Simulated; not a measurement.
The system is MnPt.

```xyz
2
Lattice="2.8300 0.0000 0.0000 0.0000 2.8300 0.0000 0.0000 0.0000 3.6600" Properties=species:S:1:pos:R:3 pbc="T T T"
Pt    1.4150    1.4150    1.8300
Mn    0.0000    0.0000    0.0000
```

Alike in all runs: program unnamed; functional PBE; potentials or basis built-in PAW; cutoff 420 eV (not typed: the program's choice for these potentials); k mesh 8 × 8 × 6; occupations fermi-dirac, width 0.05 eV.

**Question.** Only the start or the spin constraint differs. Which run ends lowest in energy?
A. collinear spin, ferromagnetic start of up to 1 μB; fixed moment 1
B. collinear spin, program default start; fixed moment 0
C. collinear spin, ferromagnetic start of up to 4 μB; fixed moment 4
D. collinear spin, ferromagnetic start of up to 2 μB; fixed moment 2
E. collinear spin, ferromagnetic start of up to 3 μB; fixed moment 3
F. collinear spin, ferromagnetic start of up to 5 μB; fixed moment 5

**Answer.** C.

| start | free energy over the lowest (meV/atom) | net moment (μB) | site or absolute moments (μB) | gap |
| --- | --- | --- | --- | --- |
| collinear spin, ferromagnetic start of up to 3 μB; fixed moment 3 | 119.1 | 3.00 | Pt +0.09; Mn +2.90 | - |
| collinear spin, ferromagnetic start of up to 5 μB; fixed moment 5 | 162.5 | 5.00 | Pt +0.59; Mn +4.13 | - |
| collinear spin, program default start; fixed moment 0 | 457.9 | 0.00 | - | - |
| collinear spin, ferromagnetic start of up to 4 μB; fixed moment 4 | 0.0 | 4.00 | Pt +0.32; Mn +3.61 | - |
| collinear spin, ferromagnetic start of up to 6 μB; fixed moment 6 | 919.2 | 6.00 | Pt +1.03; Mn +4.39 | - |
| collinear spin, ferromagnetic start of up to 8 μB; fixed moment 8 | 4219.7 | 8.00 | Pt +2.01; Mn +4.85 | - |
| collinear spin, ferromagnetic start of up to 1 μB; fixed moment 1 | 359.8 | 1.00 | Pt -0.13; Mn +1.15 | - |
| collinear spin, ferromagnetic start of up to 2 μB; fixed moment 2 | 247.5 | 2.00 | Pt +0.03; Mn +1.99 | - |

All polarised runs hold their moment fixed, so the table maps the energy against it. A still lower state may exist.

Caveats: the total moment is fixed, so each spin has its own Fermi level.

Run times: 8 timed runs behind this (PBE single point; inputs of 2 atoms) took 1.7 to 5.2 s of wall time each (median 3.2 s), on 2 threads of Arm Neoverse V1. Launch command: `dft run input.yaml --threads 2 --pin off --max-ram 5632MiB --backend cpu --events-out ev --progress --plain --runs-dir out`. The hosts were shared, so the times are rough. The program was a development build.
